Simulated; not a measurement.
The system is BaHg.

```
Hg Ba
1.0
     4.17876    0.00000    0.00000
     0.00000    4.17876    0.00000
     0.00000    0.00000    4.17876
Hg Ba
1 1
Direct
  0.50000 0.50000 0.50000
  0.00000 0.00000 0.00000
```

The cell comes from a database or a generator and needn't be the stable form of this composition.

Base run:

| Quantity | Value |
| --- | --- |
| Program | unnamed code |
| Functional | LDA |
| Potentials or basis | built-in PAW |
| Cutoff | 420 eV |
| Density cutoff | 1680 eV |
| k mesh | 7 × 7 × 7 |
| Occupations | fermi-dirac, width 0.05 eV |
| Spin | no spin polarisation |

Its results: band gap on the k mesh none (metal or under the smearing width); pressure -2.9 GPa.

After a change of settings the same cell gave: band gap on the k mesh none (metal or under the smearing width); pressure -0.2 GPa. Which change was it?
A. functional from LDA to BLYP
B. functional from LDA to PBEsol; k mesh from 7 × 7 × 7 to 5 × 5 × 5
C. functional from LDA to r2SCAN; cutoff from 420 eV to 500 eV; density cutoff from 1680 eV to 2000 eV
D. functional from LDA to PBEsol; occupations from fermi-dirac, width 0.05 eV to gaussian, width 0.05 eV

C.

Caveats: the PAW data sets come from PBE, with cores solved anew for the run's functional, which leaves a small shift of forces and pressure.

Not every run made on this cell is shown here.

Wall time of the runs with 2 atoms in the input: PBEsol band structure (2 runs), 2.2 to 2.9 s each on 2 threads; PBEsol single point, 2.7 s on one thread; LDA band structure, 3.4 s on 2 threads; BLYP band structure, 3.9 s on 2 threads; r2SCAN band structure, 5.9 s on 2 threads. They ran on Arm Neoverse V1 or Intel Xeon at 2.3 GHz. This isn't a like-for-like benchmark. The hosts were shared with other jobs. The program was a development build.
